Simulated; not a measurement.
Crystal: AlCu.

```
Cu Al
1.0
     4.05572    0.00000    0.00000
     2.01030    5.98666    0.00000
     2.02130    2.08932    5.61687
Cu Al
5 5
Direct
  0.10905 0.22745 0.55437
  0.89095 0.77255 0.44563
  0.26030 0.75849 0.72417
  0.73970 0.24151 0.27583
  0.00000 0.00000 0.00000
  0.37683 0.00623 0.23941
  0.62317 0.99377 0.76059
  0.15485 0.53952 0.15042
  0.84515 0.46048 0.84958
  0.50000 0.50000 0.50000
```

The cell comes from a database or a generator and needn't be the stable form of this composition.

```yaml
Program: an electronic-structure code
Task: relaxation of cell and atoms
Functional: LDA
Potentials_or_basis: all-electron LAPW, scalar-relativistic
Basis_error_allowed: 0.002 eV/atom
k_mesh: 6 × 4 × 4
Occupations: fermi-dirac, width 0.05 eV
Spin: no spin polarisation
```

At the start: volume 13.64 Å³/atom.

Problem. Where does the relaxation end?

Solution. Over 6 steps the energy falls by 6.7 meV/atom and the volume is 13.18 Å³/atom (-3.3 %); space group C2/m (No. 12, to 0.05 Å).

Step by step:
| step | energy change (eV) | largest force (eV/Å) | volume (Å³) |
| --- | --- | --- | --- |
| 1 | 0.0000 | 0.0885 | 136.38 |
| 2 | -0.0581 | 0.0526 | 133.38 |
| 3 | -0.0668 | 0.0104 | 131.71 |
| 4 | -0.0669 | 0.0061 | 131.84 |
| 5 | -0.0669 | 0.0016 | 131.84 |
| 6 | -0.0669 | 0.0016 | 131.84 |

Final structure:
```cif
data_structure
_symmetry_space_group_name_H-M 'P 1'
_symmetry_Int_Tables_number 1
_cell_length_a 4.0065
_cell_length_b 6.2560
_cell_length_c 6.2508
_cell_angle_alpha 65.575
_cell_angle_beta 71.109
_cell_angle_gamma 71.438
_cell_volume 131.84
loop_
_atom_site_label
_atom_site_type_symbol
_atom_site_fract_x
_atom_site_fract_y
_atom_site_fract_z
_atom_site_occupancy
Cu1 Cu 0.10926 0.22695 0.55451 1
Cu2 Cu 0.89074 0.77305 0.44549 1
Cu3 Cu 0.25857 0.75977 0.72356 1
Cu4 Cu 0.74143 0.24023 0.27644 1
Cu5 Cu 0.00000 0.00000 0.00000 1
Al1 Al 0.37670 0.00528 0.24134 1
Al2 Al 0.62330 0.99472 0.75866 1
Al3 Al 0.15535 0.54073 0.14985 1
Al4 Al 0.84465 0.45927 0.85015 1
Al5 Al 0.50000 0.50000 0.50000 1
```

Caveat: the k mesh is thin for a metal, which can move the energy by tens of meV per atom.

Run time: the LDA cell relaxation behind this (10 atoms in its input) took 3.9 min of wall time on 8 threads of Intel Xeon at 2.5 GHz (Skylake/Cascade Lake), with a peak memory of 1.9 GiB. The command was `dft run input.yaml --threads 8 --pin off --max-ram 24576MiB --backend cpu --events-out ev --progress --plain --runs-dir out`. The host was shared with other jobs. The program was a development build.
